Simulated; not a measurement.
A plane-wave DFT run (scalar-relativistic PAW potentials unless the input names others): input and command.

```yaml
crystal:
  lattice:
    - [2.8927652239, 0.0, 0.0]
    - [-1.4463826119, 2.5052081711, 0.0]
    - [0.0, 0.0, 9.5635118913]
  atoms:
    - { symbol: Ag, position: [0.3333333333, 0.6666666667, 0.25], spin: 2.0 }
    - { symbol: Ag, position: [0.6666666667, 0.3333333333, 0.75] }
    - { symbol: Ag, position: [0.0, 0.0, 0.0] }
    - { symbol: Ag, position: [0.0, 0.0, 0.5] }
basis:
  ecutwfc: 420
kpoints:
  mp_grid: { grid: [18, 18, 6] }
hamiltonian:
  xc: pbe
scf:
  occupations: { method: gaussian, width: 0.15 }
  max_iter: 60
output:
  forces: true
  eigenvalues: true
  stress: true
```

```bash
dft run input.yaml --threads 2 --pin off --max-ram 5120MiB --backend cpu --events-out ev --progress --plain --runs-dir out
```

**Question.** What will the program do with this input?

**Answer.** The program refuses it, because of a moment without spin polarisation (crystal.atoms[0].spin: not typed → 2.0). Without that key it is accepted.

Abridged log:
```
Error: inconsistent input (magnetization.spin_polarized): false but per-atom `spin:`, `per_species`, `initial_magnetization`, `magnetic_field`, or `spin_locking` is set
```